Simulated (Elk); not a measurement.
# Cu: near-edge spectrum at the Cu L3 edge

```
Cu
1.0
     0.00000    1.78872    1.78872
     1.78872    0.00000    1.78872
     1.78872    1.78872    0.00000
Cu
1
Direct
  0.00000 0.00000 0.00000
```

The conventional cell has a = 3.577 Å, b = 3.577 Å, c = 3.577 Å, α = 90.00°, β = 90.00°, γ = 90.00°. Around Cu (atom 1) lie 12 Cu at 2.53 Å.

The cell is the one relaxed in the Materials Project (mp-30), not relaxed further here; entries there can be hypothetical.

Theory: DFT, PBE, all-electron APW+lo, Dirac cores, scalar-relativistic bands with second-variational spin-orbit coupling in Elk 11.2.3 with local patches.

Settings: a Γ-centred 14×14×14 k mesh, Fermi–Dirac smearing of 0.272 eV, R·Kmax = 8 on the mean sphere radius, lmax = 10, no spin polarisation; no run of a second program bears this one out, and levels, gaps and moments can depend on Elk's basis and start; second-variational spin–orbit splittings of p shells run somewhat low.

The Cu 2p shell is put among the bands by a local orbital, and Im ε is summed over dipole transitions between independent particles: no core hole and no many-body shifts, Lorentzian width 0.27 eV, then smoothed by a Gaussian of σ = 0.45 eV. The mean is that of the xx, yy and zz components. Energies count from the threshold (the core level to the lowest empty state), 908 eV on the Kohn–Sham scale; measured edges lie higher. Transitions from the deeper spin–orbit partner start 20.2 eV higher and lie outside the range shown. Heights depend on the basis, and the smearing of the occupations adds weight just under the threshold. Peak positions grow less certain, by 1 to 2 eV, past some 12 eV over an onset, and fine ripples come from the finite k mesh.

(1) Where do the distinct peaks (prominence of 5 units or more within the range shown) of the orientation-averaged spectrum lie (height, with the largest as 100)?

(2) Tabulate the spectrum, scaled to 100 at the maximum of the mean.

Results:

(1) 1.0 eV (100), 5.0 eV (88), 8.0 eV (85).

(2) 
```csv
E − threshold (eV),mean
-1.4,15
-0.4,50
0.6,92
1.6,90
2.6,73
3.6,69
4.6,86
5.6,82
6.6,67
7.6,82
8.6,81
9.5,82
10.5,74
11.5,70
12.5,68
13.5,64
14.5,61
15.5,58
16.5,51
17.5,55
```

Time and hardware: the Elk run behind this took 3.9 min on one thread (processor not recorded).
